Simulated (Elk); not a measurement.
KBr:

```
Br K
1.0
     0.00000    3.30000    3.30000
     3.30000    0.00000    3.30000
     3.30000    3.30000    0.00000
Br K
1 1
Direct
  0.50000 0.50000 0.50000
  0.00000 0.00000 0.00000
```

Base run:

| Property | Result |
| --- | --- |
| Program | Elk 11.2.3 (patched build) |
| Functional | LDA |
| Potentials or basis | APW+lo |
| rgkmax | 8 |
| k mesh | 7 × 7 × 7 |
| Occupations | fermi-dirac, width 0.05 eV |
| Spin | no spin polarisation |

Its results: band gap on the k mesh 4.04 eV, direct.

Problem. The run is repeated on the same cell with these changes: functional from LDA to PBE. What comes out?

Solution. Band gap on the k mesh 4.46 eV, direct.

Timing: of two timed runs behind this (inputs of 2 atoms), the shorter took 13 s of wall time and the longer 15 s, on 2 threads of Arm Neoverse V1. The hosts were shared with other jobs, which can slow a run.
